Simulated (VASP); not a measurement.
MnPt3:

```
Pt Mn
1.0
     3.90000    0.00000    0.00000
     0.00000    3.90000    0.00000
     0.00000    0.00000    3.90000
Pt Mn
3 1
Cartesian
  1.9500 1.9500 0.0000
  1.9500 0.0000 1.9500
  0.0000 1.9500 1.9500
  0.0000 0.0000 0.0000
```

```yaml
Program: VASP 6.6.1
Task: single point
Functional: PBE
Potentials_or_basis: VASP PAW PBE potentials, release 64 (Pt, Mn_pv)
Cutoff: 520 eV
k_mesh: 7 × 7 × 7
Occupations: fermi-dirac, width 0.05 eV
Spin: collinear spin, ferromagnetic start
Starting_moments: "[0.0, 0.0, 0.0, 4.0] μB"
```

On this cell: pressure 4.4 GPa; largest force zero by symmetry; net moment 4.23 μB per cell; site moments Pt +0.12; Mn +3.75 μB; band gap on the k mesh none (metal or under the smearing width).

The same run follows on a disturbed copy (atoms moved at random, drawn with an rms of 0.05 Å):

```
Pt Mn
1.0
     3.90000    0.00000    0.00000
     0.00000    3.90000    0.00000
     0.00000    0.00000    3.90000
Pt Mn
3 1
Direct
  0.50508 0.49345 0.00350
  0.50341 0.98534 0.50385
  0.99407 0.50138 0.50788
  0.99933 0.99459 0.01208
```

What changes?

The energy (extrapolated to zero smearing) moves by +9.3 meV/atom; pressure 4.8 GPa; largest force 0.844 eV/Å; net moment 4.22 μB per cell; site moments Pt +0.12; Mn +3.74 μB; band gap on the k mesh none (metal or under the smearing width).

Forces in eV/Å, atoms in the order of the input:
```
Pt  -0.405 -0.236  0.147
Pt  -0.342  0.733  0.095
Pt   0.620 -0.568 -0.073
Mn   0.128  0.070 -0.169
```

Stress tensor (GPa, compression positive):
```
 4.91 -0.27 -0.11
-0.27  4.77 -0.05
-0.11 -0.05  4.71
```

Of two timed runs behind this (PBE single point; inputs of 4 atoms), the shorter took 3.1 min of wall time and the longer 22 min, on one MPI rank of AMD EPYC 7571. Launch command: `mpirun -np 1 vasp_std > vasp.out`. The hosts were shared, so the times are rough.
